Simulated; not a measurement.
TiAu, 2 atoms in the cell. It takes space group Pm-3m (No. 221, cubic). Conventional cell: a = 3.254 Å, b = 3.254 Å, c = 3.254 Å, α = 90.00°, β = 90.00°, γ = 90.00°. Around Au (site symmetry m-3m) lie 8 Ti at 2.82 Å. Ti (site symmetry m-3m) has 8 Au at 2.82 Å as nearest neighbours. Measurements of this composition are mostly on another form, of space group No. 51.

| Item | Value |
| --- | --- |
| Program | unnamed code |
| Task | relaxation of cell and atoms |
| Functional | r2SCAN |
| Potentials or basis | built-in PAW |
| Cutoff | 500 eV (not typed: the program's choice for these potentials) |
| k mesh | 8 × 8 × 8 |
| Occupations | fermi-dirac, width 0.05 eV |
| Spin | no spin polarisation |
| Target pressure | 30 GPa |
| Target pressure (GPa) | 30 |

Potentials or basis: built-in PAW.

Run with:

```console
$ dft run input.yaml --threads 2 --pin off --max-ram 5632MiB --backend cpu --events-out ev --progress --plain --runs-dir out
```

Hardware: 2 threads of Arm Neoverse V1 (shared host).

Question: How long does it take, and how much memory?

Answer: Wall time 11 s on 2 threads of Arm Neoverse V1, with other jobs on the host, peak memory 0.4 GiB. Counts: scf iterations 39, plane waves 739, k points 35, bands 20, ion steps 7.
